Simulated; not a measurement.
## BPPbO5: ¹⁷O NMR of the central transition

Cell: a Materials Project structure (computed, not necessarily an observed phase).

Space group P3_121 (No. 152); a = 7.0142, c = 6.9386 Å, γ = 120.00°.

| site | Wyckoff | site symmetry | x | y | z |
| --- | --- | --- | --- | --- | --- |
| B | 3a | .2. | 0.0981 | 0.0981 | 0.0000 |
| P | 3b | .2. | 0.6000 | 0.6000 | 0.5000 |
| Pb | 3a | .2. | 0.6105 | 0.6105 | 0.0000 |
| O10 | 6c | 1 | 0.8610 | 0.4426 | 0.0245 |
| O13 | 3b | .2. | 0.9574 | 0.0000 | 0.8333 |
| O16 | 6c | 1 | 0.3315 | 0.1458 | 0.9620 |

One atom of each set is listed.

Method: Kohn–Sham DFT, r2SCAN, plane waves and PAW, scalar-relativistic, 500 eV cutoff, Γ-centred 4×4×4 k-points, Fermi–Dirac smearing 0.02 eV.

¹⁷O has I = 5/2 and Q = -25.58 mb (Pyykkö 2018); at 11.7 T its Larmor frequency is ν₀ = 67.6 MHz. Only the quadrupole interaction is simulated: positions count from each site's isotropic chemical shift, and shift anisotropy, dipolar and J coupling are left out.

Simulated pattern of one O site (static powder, Gaussian broadening 2 kHz):

```csv
offset (kHz),height
-23.32,0
-22.39,4
-21.47,15
-20.54,31
-19.61,39
-18.69,41
-17.76,43
-16.83,44
-15.90,46
-14.98,47
-14.05,49
-13.12,51
-12.20,54
-11.27,56
-10.34,59
-9.41,63
-8.49,68
-7.56,75
-6.63,86
-5.71,99
-4.78,100
-3.85,91
-2.92,83
-2.00,80
-1.07,78
-0.14,78
0.78,76
1.71,74
2.64,82
3.57,96
4.49,92
5.42,67
6.35,49
7.27,43
8.20,40
9.13,36
10.06,28
10.98,14
11.91,3
12.84,0
```

Task: Which |C_Q| and η does the pattern imply?

Result: The pattern spans 32.0 kHz before broadening and its centre of gravity is at -4.45 kHz, which fixes P_Q; the places of the horns and steps fix η. That gives P_Q = 7.08 MHz, |C_Q| = 6.69 MHz and η = 0.60, the values that the calculation gives site O16 (1 B at 1.52 Å, 1 P at 1.60 Å, angle 126°; also 2 Pb at 2.85–2.87 Å). The other sites have |C_Q| = 5.47, 5.95 MHz. The sign of C_Q can't be read from the pattern.

At O16 V_zz runs parallel to the line that joins its two neighbours (within 7°).

At this cell the principal stresses reach 5 GPa in size with r2SCAN, which can matter for small gradients. The largest force is 0.5 eV/Å, so the atoms aren't at the calculated equilibrium and relaxing them would move these values.

Run time: the run behind this (24 atoms in its input) needed 83 s (wall time) on one thread of Intel Xeon Platinum 8488C (Sapphire Rapids). Command: `dft run input.yaml --threads 1 --pin off --max-ram 2560MiB --backend cpu --events-out ev --progress --plain --runs-dir out`. The host was shared with other jobs. The program was a development build.
